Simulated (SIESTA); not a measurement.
**Li3Sb under changes of volume**

One of the cells (17.522 Å³/atom); the others are scaled copies at fixed shape and fractional positions:

```xyz
4
Lattice="0.0000 3.2725 3.2725 3.2725 0.0000 3.2725 3.2725 3.2725 0.0000" Properties=species:S:1:pos:R:3 pbc="T T T"
Sb    0.0000    0.0000    0.0000
Li    1.6362    1.6362    1.6362
Li    4.9087    4.9087    4.9087
Li    3.2725    3.2725    3.2725
```

The cell comes from a database or a generator and needn't be the stable form of this composition.

- Program: SIESTA 5.4.2
- Functional: LDA
- Potentials or basis: PseudoDojo 0.4 standard (LDA files)
- Basis: DZP (energy shift 0.003 Ry; two zetas on semicore shells)
- Grid cutoff: 800 Ry
- Energy shift: 0.003 Ry
- k mesh: 7 × 7 × 7
- Occupations: fermi-dirac, width 0.05 eV
- Spin: no spin polarisation

```csv
volume (Å³/atom),energy over the lowest point (meV/atom),pressure (GPa),gap on the mesh (eV)
16.471,0.00,-0.1,0.84
16.822,0.92,-0.8,0.83
17.172,?,?,?
17.522,7.31,-2.1,0.81
17.873,12.49,-2.7,0.80
18.223,18.85,-3.2,0.79
18.574,26.28,-3.6,0.78
```

**Question.** What does the run at 17.172 Å³/atom give?

**Answer.** Energy over the lowest point 3.41 meV/atom; pressure -1.5 GPa; gap on the mesh 0.82 eV.

Worked out: A Birch-Murnaghan fit of order 3 (a polynomial in V^(-2/3)) to the other rows has its minimum at 16.45 Å³/atom, just outside them, with B0 = V·E''(V) = 37 GPa and B' = 3.6. It gives 3.41 meV/atom at 17.172 Å³/atom, against the run's 3.41, and -dE/dV = -1.5 GPa, against -1.5. A straight line through the other rows of the gap, of slope -0.499 eV per unit of ln V, gives 0.82 eV, against the run's 0.82.

Energies are extrapolated to zero smearing.

Caveats: spin-orbit coupling is left out, which moves the levels of the heavy elements; an odd mesh through Γ misses points on the zone boundary, where band edges often lie; the basis of atomic orbitals isn't converged, which shifts pressures, moduli and gaps.

Cost: 7 timed runs behind this (LDA single point; inputs of 4 atoms) took 66 to 86 s of wall time each (median 80 s), on one thread of Arm Neoverse V1. Launch command of the longest: `siesta Li3Sb.fdf > Li3Sb.out 2>&1`. The hosts were shared with other jobs.
